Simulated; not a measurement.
The system is Na2S.

```
S Na
1.0
     4.66353    0.00000    0.00000
    -2.33177    4.03874    0.00000
     0.00000    0.00000    6.63598
S Na
2 4
Cartesian
  2.3318 1.3462 4.9770
  0.0000 2.6925 1.6590
  0.0000 0.0000 0.0000
  0.0000 0.0000 3.3180
  2.3318 1.3462 1.6590
  0.0000 2.6925 4.9770
```

The cell comes from a database or a generator and needn't be the stable form of this composition.

| Item | Value |
| --- | --- |
| Program | unnamed code |
| Task | single point |
| Functional | PBE |
| Potentials or basis | built-in PAW |
| Cutoff | 420 eV (not typed: the program's choice for these potentials) |
| k mesh | 7 × 7 × 4 |
| Occupations | fermi-dirac, width 0.05 eV |
| Spin | no spin polarisation |

On this cell: pressure 0.0 GPa; largest force under 0.003 eV/Å; band gap on the k mesh 1.68 eV, direct.

The same run follows on a disturbed copy (atoms moved at random, drawn with an rms of 0.05 Å):

```
S Na
1.0
     4.66353    0.00000    0.00000
    -2.33177    4.03874    0.00000
     0.00000    0.00000    6.63598
S Na
2 4
Direct
  0.67316 0.34353 0.75251
  0.33383 0.66181 0.24125
  0.99472 0.99704 0.99548
  0.98922 0.00071 0.49746
  0.66340 0.33402 0.24416
  0.34410 0.67873 0.75317
```

**Question.** What does the disturbed cell give?

**Answer.** The energy moves by +1.9 meV/atom; pressure 0.0 GPa; largest force 0.165 eV/Å; band gap on the k mesh 1.68 eV, direct.

Forces on the atoms (eV/Å):
```
S    0.041 -0.016 -0.106
S   -0.090  0.104  0.091
Na   0.031  0.042  0.036
Na   0.050  0.026 -0.016
Na   0.078 -0.060 -0.016
Na  -0.110 -0.096  0.011
```

Stress tensor (GPa, compression positive):
```
 0.38 -0.12  0.00
-0.12 -0.35  0.02
 0.00  0.02  0.05
```

Caveats: odd divisions of the mesh miss points on the zone boundary, where band edges often lie, so the gap on the mesh can be too wide.

Timing: of two timed runs behind this (PBE single point; inputs of 6 atoms), the shorter took 1.2 s of wall time and the longer 9.2 s, on 2 threads of Intel Xeon 6975P-C (Granite Rapids). Launch command: `dft run input.yaml --threads 2 --pin off --max-ram 5120MiB --backend cpu --events-out ev --progress --plain --runs-dir out`. The hosts were shared, and the program was a development build.
